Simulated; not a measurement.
**CdTe: grain boundaries**

The question, for CdTe: the energy and extra width of a symmetric tilt boundary.

The COD entry's cell or inner coordinates are ideal or old and differ from later refinements, so a difference from it is no clean test against experiment.

Program: an electronic-structure code. Level of theory: DFT PBEsol, scalar-relativistic, plane waves, PAW. These are calculated values, not measurements.

2 further runs of the same task are left out: 1 that didn't finish, 1 set aside as unsound or not needed.

### Step 1. The starting structure

Symmetry: F-43m, No. 216, cubic system. Conventional cell: a = 6.489 Å, b = 6.489 Å, c = 6.489 Å, α = 90.00°, β = 90.00°, γ = 90.00°. Cd (site symmetry -43m) has 4 Te at 2.81 Å as nearest neighbours. Around Te (site symmetry -43m) lie 4 Cd at 2.81 Å.

Coordinates:

```xyz
2
Lattice="0.0000 3.2447 3.2447 3.2447 0.0000 3.2447 3.2447 3.2447 0.0000" Properties=species:S:1:pos:R:3 pbc="T T T"
Cd    0.0000    0.0000    0.0000
Te    1.6223    1.6223    1.6223
```

It is the result of an earlier relaxation at this level (volume 34.16 Å³/atom; gap on the mesh: 0.65 eV).

### Step 2. A bulk reference on a matched mesh

To let mesh errors cancel, the bulk is computed in a cell built on the (111) plane.

The input, input.yaml:

```yaml
crystal:
  lattice:
    - [4.5886583505, 0.0, 0.0]
    - [-2.2943291752, 3.9738947008, 0.0]
    - [0.0, 0.0, 11.2398715626]
  atoms:
    - { symbol: Cd, position: [0.0, 0.0, 0.0] }
    - { symbol: Te, position: [0.6666666667, 0.3333333333, 0.4166666667] }
    - { symbol: Te, position: [0.3333333333, 0.6666666667, 0.0833333333] }
    - { symbol: Cd, position: [0.3333333333, 0.6666666667, 0.3333333333] }
    - { symbol: Cd, position: [0.6666666667, 0.3333333333, 0.6666666667] }
    - { symbol: Te, position: [0.0, 1.0, 0.75] }
basis:
  ecutwfc: 420
kpoints:
  mp_grid: { grid: [6, 6, 4] }
hamiltonian:
  xc: pbesol
scf:
  occupations: { method: gaussian, width: 0.05 }
output:
  forces: true
  stress: true
  eigenvalues: true
```

The run is started by

```console
$ dft run input.yaml --threads 2 --pin off --max-ram 5120MiB --backend cpu --events-out ev --progress --plain --runs-dir out
```

The log of the run, cut to the lines that bear on the results:

```text
Warning: RAYON_NUM_THREADS=2 ignored (pool sized by the plan → 2); use --threads N
[...]
Pseudopotentials: kind: paw
Pseudopotential: Cd, paw, valence charge 20, recommended cutoff 420 eV (normal), Cd.paw
Pseudopotential: Te, paw, valence charge 16, recommended cutoff 420 eV (normal), Te.paw
Functional definition: PBEsol
[...]
Crystal: 6 atoms, lattice volume = 204.957 Å³
Basis set: ecut = 420 eV, 4039 PW (Γ), exchange–correlation on 64×64×160 points (8 copies of the dense FFT grid, shifted against one another)
Bands: 65, of which v1, the nominal top of the filled ones, is band 54 counted from 1 (53 counted from 0)
Symmetry: 18 space group operations
Space group: F-43m (ITA 216), of the structure as read, at distance tolerance 5.9e-5 Å
k-points: 24 of 144 (time reversal used)
[...]
SCF iter   1: F=—  HF=-45259.032751 eV  |F-HF|=—  |Δ(HF+E_count)|=         —  Δρ=3.71e-3  dr2=3.67e-2  ethr=1.77e-3  ⟨swp⟩=7.1  Hψ=5935  notcnv=0  defer=15
[...]
SCF iter   7: F=-45259.022426 eV  HF=-45259.022426 eV  |F-HF|=2.87e-8  |Δ(HF+E_count)|=   1.57e-6  Δρ=5.46e-6  dr2=5.56e-8  ethr=9.26e-11  ⟨swp⟩=7.9  Hψ=7037  notcnv=0
[...]
SCF converged after 7 iterations
Free energy (F): -45259.022426 eV
[...]
E sigma→0 (E₀):  -45259.022426 eV
Fermi energy:    7.593330 eV
[...]
--- Forces (eV/Å), atoms counted from 1 ---
  atom   1  Cd    -0.00000000    -0.00000000    -0.00142021
  atom   2  Te     0.00000000     0.00000000     0.00141755
  atom   3  Te     0.00000000     0.00000000     0.00141755
  atom   4  Cd    -0.00000000    -0.00000000    -0.00142021
  atom   5  Cd    -0.00000000    -0.00000000    -0.00142021
  atom   6  Te     0.00000000     0.00000000     0.00141755
[...]
--- Stress (GPa, compression-positive) ---
        0.021816       0.000000       0.000000
        0.000000       0.021816      -0.000000
        0.000000      -0.000000      -0.022608
  P = ⅓ Tr σ = 0.0070 GPa (0.070 kbar)
--- Band table (eV; the first three rows and the last of 24) ---
[...]
```

Run time: 5.8 s. Hardware: 2 threads of Intel Xeon 6975P-C (Granite Rapids), shared host; peak memory 0.6 GiB.

### Step 3. The Σ3 (111) boundary, mirror between the next planes, shift [0, 0], species swapped

One grain is mirrored in the boundary plane and shifted (fractions of the plane's cell), atoms that come too close are joined, and the cell holds two boundaries. Atoms and the cell's height relax; energies count from the bulk on a matched mesh, -7543.1704 eV an atom.

The cell holds 12 Te, 12 Cd: a = 4.589 Å, b = 4.589 Å, c = 44.959 Å, α = 90.00°, β = 90.00°, γ = 120.00°.

### Step 4. The relaxation run

The input, input.yaml:

```yaml
crystal:
  lattice:
    - [4.5886583505, 0.0, 0.0]
    - [-2.2943291752, 3.9738947008, 0.0]
    - [0.0, 0.0, 44.9594862505]
  atoms:
    - { symbol: Te, position: [0.6666666667, 0.3333333333, 0.0521666667] }
    - { symbol: Cd, position: [0.3333333333, 0.6666666667, 0.0313333333] }
    - { symbol: Cd, position: [0.6666666667, 0.3333333333, 0.1146666667] }
    - { symbol: Te, position: [0.0, 0.0, 0.1355] }
    - { symbol: Cd, position: [1.0, 0.0, 0.198] }
    - { symbol: Te, position: [0.6666666667, 0.3333333333, 0.3021666667] }
    - { symbol: Te, position: [0.3333333333, 0.6666666667, 0.2188333333] }
    - { symbol: Cd, position: [0.3333333333, 0.6666666667, 0.2813333333] }
    - { symbol: Cd, position: [0.6666666667, 0.3333333333, 0.3646666667] }
    - { symbol: Te, position: [1.0, 0.0, 0.3855] }
    - { symbol: Cd, position: [1.0, 0.0, 0.448] }
    - { symbol: Te, position: [0.3333333333, 0.6666666667, 0.4688333333] }
    - { symbol: Cd, position: [0.6666666667, 0.3333333333, 0.9478333333] }
    - { symbol: Te, position: [0.3333333333, 0.6666666667, 0.9686666667] }
    - { symbol: Te, position: [0.6666666667, 0.3333333333, 0.8853333333] }
    - { symbol: Cd, position: [0.0, 0.0, 0.8645] }
    - { symbol: Te, position: [1.0, 0.0, 0.802] }
    - { symbol: Cd, position: [0.6666666667, 0.3333333333, 0.6978333333] }
    - { symbol: Cd, position: [0.3333333333, 0.6666666667, 0.7811666667] }
    - { symbol: Te, position: [0.3333333333, 0.6666666667, 0.7186666667] }
    - { symbol: Te, position: [0.6666666667, 0.3333333333, 0.6353333333] }
    - { symbol: Cd, position: [1.0, 0.0, 0.6145] }
    - { symbol: Te, position: [1.0, 0.0, 0.552] }
    - { symbol: Cd, position: [0.3333333333, 0.6666666667, 0.5311666667] }
basis:
  ecutwfc: 420
kpoints:
  mp_grid: { grid: [6, 6, 1] }
hamiltonian:
  xc: pbesol
scf:
  occupations: { method: gaussian, width: 0.05 }
output:
  forces: true
  stress: true
  eigenvalues: true
  populations: true
  write_density: true
  write_potential: true
  elf: true
  volumetric_format: npy
relax:
  adjacent_minimum: "off"
  f_tol: 0.02
  max_steps: 60
  cell: { fix: [a, b, alpha, beta, gamma], stress_tol: 0.1 }
```

The run is started by

```console
$ dft run input.yaml --threads 2 --pin off --max-ram 5120MiB --backend cpu --events-out ev --progress --plain --runs-dir out
```

The log of the run, cut to the lines that bear on the results:

```text
Warning: RAYON_NUM_THREADS=2 ignored (pool sized by the plan → 2); use --threads N
[...]
[... 4 set-up lines as earlier in the session ...]
[...]
Crystal: 24 atoms, lattice volume = 819.829 Å³
Basis set: ecut = 420 eV, 16129 PW (Γ), exchange–correlation on 64×64×640 points (8 copies of the dense FFT grid, shifted against one another)
Bands: 260, of which v1, the nominal top of the filled ones, is band 216 counted from 1 (215 counted from 0)
Symmetry: 6 space group operations
Space group: P3m1 (ITA 156), of the structure as read, at distance tolerance 9.4e-5 Å
k-points: 7 of 36 (time reversal used)
[...]
SCF converged after 3 iterations
Free energy (F): -181036.076766 eV
[...]
E sigma→0 (E₀):  -181036.076766 eV
Fermi energy:    7.596952 eV
[...]
--- Forces (eV/Å), atoms counted from 1 ---
  atom   1  Te     0.00000000     0.00000000    -0.00050515
  atom   2  Cd     0.00000000    -0.00000000     0.00053372
  atom   3  Cd     0.00000000    -0.00000000    -0.00010300
  atom   4  Te    -0.00000000     0.00000000    -0.00012103
  atom   5  Cd    -0.00000000    -0.00000000    -0.00034133
  atom   6  Te     0.00000000     0.00000000    -0.00020548
  atom   7  Te    -0.00000000     0.00000000    -0.00004572
  atom   8  Cd    -0.00000000    -0.00000000    -0.00042146
[...]
--- Stress (GPa, compression-positive) ---
        0.008722      -0.000000      -0.000000
       -0.000000       0.008722      -0.000000
       -0.000000      -0.000000      -0.000055
  P = ⅓ Tr σ = 0.0058 GPa (0.058 kbar)
--- Band table (eV; the first three rows and the last of 7) ---
```

### Step 5. The log goes on: symmetric tilt boundary Sigma 3 (1 1 1), mirror between the next planes, shift [0, 0], species swapped

Output, continued, cut to the lines that bear on the results:

```text
[...]
--- Relaxed structure (3 steps of the walk, 2 accepted, 1 SCFs on fresh bases) ---
  F+E_penalty+E_count = -181036.07676575 eV   max|allowed force component| = 8.889e-4 eV/Å   (the final SCF, on the basis selected at the relaxed cell)
  cell:  # Å, volume = 819.9122 Å³
    - [4.5886583504881076, -2.8867457531363337e-11, 6.071882497247232e-82]
    - [-2.2943291752190538, 3.973894700824733, 1.2025009013667573e-82]
    - [5.949205558569953e-81, 4.795249897429055e-81, 44.96403329865159]
  atoms:
    - { symbol: Te, position: [0.6666666666666667, 0.3333333333333333, 0.05218129669842473] }
    - { symbol: Cd, position: [0.3333333333333333, 0.6666666666666666, 0.03126663361145787] }
    - { symbol: Cd, position: [0.6666666666666667, 0.3333333333333333, 0.11465992340458118] }
    - { symbol: Te, position: [-2.4440538763552464e-20, -1.775409989675449e-31, 0.13548314898006938] }
    - { symbol: Cd, position: [1.0, 8.077935669463161e-28, 0.19796788072830893] }
    - { symbol: Te, position: [0.6666666666666667, 0.3333333333333333, 0.30209811108911944] }
    - { symbol: Te, position: [0.3333333333333333, 0.6666666666666666, 0.21879244688326324] }
    - { symbol: Cd, position: [0.3333333333333333, 0.6666666666666666, 0.28127609816649085] }
    - { symbol: Cd, position: [0.6666666666666667, 0.3333333333333333, 0.3645793165861938] }
    - { symbol: Te, position: [1.0, 8.077935669463161e-28, 0.38539451864321755] }
    - { symbol: Cd, position: [1.0, 8.077935669463161e-28, 0.44784807199096716] }
    - { symbol: Te, position: [0.3333333333333333, 0.6666666666666666, 0.4686661938700589] }
    - { symbol: Cd, position: [0.6666666666666667, 0.3333333333333333, 0.9478224917901026] }
    - { symbol: Te, position: [0.3333333333333333, 0.6666666666666666, 0.9686600110736684] }
    - { symbol: Te, position: [0.6666666666666667, 0.3333333333333333, 0.8853605557061316] }
    - { symbol: Cd, position: [4.845799269595535e-20, 3.5201032943835877e-31, 0.8645334103355342] }
```

### Step 6. More of the same log: symmetric tilt boundary Sigma 3 (1 1 1), mirror between the next planes, shift [0, 0], species swapped

The log, continued:

```text
    - { symbol: Te, position: [1.0, 8.077935669463161e-28, 0.8020484161141925] }
    - { symbol: Cd, position: [0.6666666666666667, 0.3333333333333333, 0.6979183096798869] }
    - { symbol: Cd, position: [0.3333333333333333, 0.6666666666666666, 0.7812222092383316] }
    - { symbol: Te, position: [0.3333333333333333, 0.6666666666666666, 0.718738986793806] }
    - { symbol: Te, position: [0.6666666666666667, 0.3333333333333333, 0.63543817286821] }
    - { symbol: Cd, position: [1.0, 8.077935669463161e-28, 0.6146264576361377] }
    - { symbol: Te, position: [1.0, 8.077935669463161e-28, 0.5521566535224051] }
    - { symbol: Cd, position: [0.3333333333333333, 0.6666666666666666, 0.5312606845894434] }
--- Löwdin populations: 24 sites ---
  site symbol       q [e]
     0     Te     16.9154
     1     Cd     18.8651
     2     Cd     18.8647
     3     Te     16.9128
     4     Cd     18.8650
     5     Te     16.9132
     6     Te     16.9131
     7     Cd     18.8650
     8     Cd     18.8649
     9     Te     16.9127
    10     Cd     18.8628
    11     Te     16.9135
    12     Cd     18.8629
    13     Te     16.9135
    14     Te     16.9126
    15     Cd     18.8650
    16     Te     16.9132
    17     Cd     18.8650
    18     Cd     18.8650
    19     Te     16.9131
    20     Te     16.9128
    21     Cd     18.8646
    22     Te     16.9155
    23     Cd     18.8650
  spilling = 0.006166 (of n_electrons = 432.000000)
```

It took 3.7 min on 2 threads of Intel Xeon 6975P-C (Granite Rapids), shared host; peak memory 2.8 GiB.

Relaxation path:

| step | energy from step 1 (eV/cell) | largest force component (eV/Å) | pressure (GPa) | volume (Å³) |
| --- | --- | --- | --- | --- |
| 1 | 0.0000 | 0.0587 | 0.01 | 819.83 |
| 2x | 0.0004 | 0.0815 | 0.00 | 819.97 |
| 3 | -0.0004 | 0.0009 | 0.01 | 819.91 |
| 4 | -0.0004 | 0.0009 | 0.01 | 819.91 |

Step 1 is the start. Step 4 repeats the geometry before on a plane-wave basis chosen anew for that cell, so the energy can jump there without any move; the table keeps such jumps. 1 step was tried and not accepted (marked x).

| input's cell | before | after | change |
| --- | --- | --- | --- |
| a (Å) | 4.589 | 4.589 | +0.0 % |
| b (Å) | 4.589 | 4.589 | +0.0 % |
| c (Å) | 44.959 | 44.964 | +0.0 % |
| volume (Å³/atom) | 34.16 | 34.16 | +0.0 % |

Largest move: Te12, 0.01 Å, apart from the change of the cell.

By site:

```
atom  Löwdin electrons
 Te1             16.92
 Cd2             18.87
 Cd3             18.86
 Te4             16.91
 Cd5             18.86
 Te6             16.91
 Te7             16.91
 Cd8             18.86
 Cd9             18.86
Te10             16.91
Cd11             18.86
Te12             16.91
Cd13             18.86
Te14             16.91
Te15             16.91
Cd16             18.86
Te17             16.91
Cd18             18.86
Cd19             18.86
Te20             16.91
Te21             16.91
Cd22             18.86
Te23             16.92
Cd24             18.87
```

The Löwdin counts miss 2.66 of the 432 electrons, which the atomic orbitals do not span, so they are no charges.

Density in a lattice plane of the grid's cell (edges 4.59 and 44.96 Å, at 0.000 of the third edge), which holds Te and Cd.

Ten even steps from ' ' (0.00 e/Å³) to '@' (25.64 e/Å³):
```
            
            
..          
**          
            
            
            
..          
**          
            
@@          
..          
            
            
            
@@          
..          
            
            
            
```
Columns run along the first of these edges and rows up along the second, over one cell in 6 and 20 even steps from the bottom left corner. Atoms in the plane (fractional): Te at (1.00, 0.14), Cd at (0.00, 0.20), Te at (0.00, 0.39), Cd at (0.00, 0.45), Cd at (0.00, 0.86), Te at (0.00, 0.80), Cd at (0.00, 0.61), Te at (0.00, 0.55).

ELF in the same plane.

Values, 12 rows by 6 columns:
```
0.01 0.03 0.12 0.20 0.12 0.03
0.47 0.44 0.13 0.02 0.13 0.44
0.02 0.02 0.13 0.24 0.13 0.02
0.01 0.03 0.12 0.19 0.12 0.03
0.49 0.45 0.13 0.02 0.13 0.45
0.02 0.03 0.13 0.24 0.13 0.03
0.47 0.43 0.13 0.02 0.13 0.43
0.02 0.02 0.12 0.24 0.12 0.02
0.01 0.03 0.13 0.20 0.13 0.03
0.48 0.44 0.13 0.02 0.13 0.44
0.02 0.02 0.13 0.25 0.13 0.02
0.01 0.02 0.12 0.20 0.12 0.02
```
Columns run along the first of these edges and rows up along the second, over one cell in 6 and 12 even steps from the bottom left corner. Atoms in the plane (fractional): Te at (1.00, 0.14), Cd at (0.00, 0.20), Te at (0.00, 0.39), Cd at (0.00, 0.45), Cd at (0.00, 0.86), Te at (0.00, 0.80), Cd at (0.00, 0.61), Te at (0.00, 0.55).

Both are smooth fields of the valence electrons: close to the nuclei they are not physical.

Outside the cores ELF peaks at 0.67 beside Te, off the lines to its neighbours, 1.3 Å from Te; 0.67 on the Te–Cd line, 1.3 Å from Te.

From the relaxation run:

* boundary energy (mJ/m²): 6
* excess width (Å): 0.00
* gap on the mesh (eV): 0.65

### Step 7. Outcome

| quantity | value |
| --- | --- |
| Σ3 (111) boundary, mirror between the next planes, shift [0, 0], species swapped | boundary energy 6 mJ/m²; excess width 0.00 Å; gap on the mesh 0.65 eV |

In words: Other shifts of the grains were not all tried and may lie lower; the two boundaries of so thin a cell also feel each other. The gap on the mesh is 0.65 eV, against 0.65 eV in the parent. The starts' symmetry was kept, so distortions that break it were not tested. Spin-orbit coupling is left out, which matters for the bands of Te.

These are semilocal Kohn-Sham gaps, which aren't the measured quantity. Such gaps usually fall short of the measured ones; spin-orbit coupling, left out here, narrows gaps with Te, so the two errors partly cancel.
